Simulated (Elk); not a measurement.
# S L2,3-edge absorption of HoS

```
Ho S
1.0
     0.00000    2.73568    2.73568
     2.73568    0.00000    2.73568
     2.73568    2.73568    0.00000
Ho S
1 1
Cartesian
  0.0000 0.0000 0.0000
  2.7357 2.7357 2.7357
```

Atoms are numbered in the order listed.

Structure from Materials Project entry mp-1240 (possibly hypothetical), not relaxed further.

Semilocal functionals without a Hubbard term describe localised f shells poorly; where the shell is localised, the real material differs.

Runs of this kind can end on a higher state of the open shell or of the magnetic order, so this needn't be the ground state of the method.

Theory: DFT, PBE, all-electron APW+lo, Dirac cores, scalar-relativistic bands with second-variational spin-orbit coupling (Elk 11.2.3 with local patches).

Numerical set-up: a Γ-centred 10×10×10 k mesh, Fermi–Dirac smearing of 0.272 eV, R·Kmax = 8 on the mean sphere radius, lmax = 10, spin-polarised from start moments Ho1 up, magnetisation along z, ending with a spin moment of 3.25 μB in the cell; Elk's stock basis has no local orbital for empty d or f shells, so empty levels can lie too high; no run of a second program bears this one out, and levels, gaps and moments can depend on Elk's basis and start; Elk's second-variational spin–orbit coupling lacks p1/2 local orbitals, so p splittings of heavy atoms come out low, by 10 to 20 %.

The S 2p shell is put among the bands by a local orbital, and Im ε is summed over dipole transitions between independent particles: no core hole and no many-body shifts, Lorentzian width 0.27 eV, then smoothed by a Gaussian of σ = 0.45 eV. The mean is that of the xx, yy and zz components. Energies count from the threshold (the core level to the lowest empty state), 151 eV on the Kohn–Sham scale; measured edges lie higher. Transitions from the deeper spin–orbit partner start 1.3 eV higher, and overlap the range shown. Heights depend on the basis, and the smearing of the occupations adds weight just under the threshold. Peak positions grow less certain, by 1 to 2 eV, past some 12 eV over an onset, and fine ripples come from the finite k mesh.

(1) Where do the distinct peaks (prominence of 5 units or more within the range shown) of the orientation-averaged spectrum lie (height, with the largest as 100)?

(2) Tabulate the spectrum, scaled to 100 at the maximum of the mean.

Results:

(1) 5.0 eV (91), 10.5 eV (57), 14.2 eV (100).

(2) 
```
E − threshold (eV)  mean
              -1.5     5
              -0.8     6
              -0.1    10
               0.6    17
               1.3    27
               2.1    41
               2.8    58
               3.5    76
               4.2    89
               4.9    91
               5.6    86
               6.3    75
               7.0    62
               7.8    50
               8.5    46
               9.2    49
               9.9    55
              10.6    57
              11.3    53
              12.0    52
              12.7    68
              13.4    91
              14.2   100
              14.9    91
              15.6    79
              16.3    69
              17.0    64
              17.7    66
```

The Elk run behind this (2 atoms in its input) took 51 min of wall time on one thread (processor not recorded).
